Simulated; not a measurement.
TaCuN2:

```
Ta Cu N
1.0
     1.56800    0.90529    5.81267
    -1.56800    0.90529    5.81267
     0.00000   -1.81057    5.81267
Ta Cu N
1 1 2
Direct
  0.50000 0.50000 0.50000
  0.00000 0.00000 0.00000
  0.88100 0.88100 0.88100
  0.11900 0.11900 0.11900
```

Base run:

| Quantity | Value |
| --- | --- |
| Program | unnamed code |
| Functional | r2SCAN0 form with a typed share of exact exchange |
| Potentials or basis | built-in PAW |
| Cutoff | 500 eV (not typed: the program's choice for these potentials) |
| k mesh | 6 × 6 × 6 |
| Occupations | fermi-dirac, width 0.05 eV |
| Spin | no spin polarisation |

Its results: band gap on the k mesh 4.78 eV, indirect (least direct gap 5.48 eV); pressure 18.3 GPa; largest force 6.624 eV/Å.

**Question.** The run is repeated on the same cell with these changes: share of exact exchange from 0.5 to 0. What comes out?

**Answer.** Band gap on the k mesh 1.30 eV, indirect (least direct gap 1.69 eV); pressure 20.9 GPa; largest force 6.715 eV/Å.

Caveats: spin-orbit coupling is left out, which moves the levels of the heavy elements; the PAW data sets come from PBE, with cores solved anew for the run's functional, which leaves a small shift of forces and pressure; forces of over 1 eV/Å show positions far from the minimum, so gaps and moduli don't describe the material at rest; the thresholds are loose for stress (some runs).

A k mesh can miss the band edges.

Cost: of two timed runs behind this (inputs of 4 atoms), the shorter needed 5.9 s of wall time and the longer 97 s, on 2 threads of Arm Neoverse V1. Launch command: `dft run input.yaml --threads 2 --pin off --max-ram 5632MiB --backend cpu --events-out ev --progress --plain --runs-dir out`. The hosts were shared with other jobs. The program was a development build.
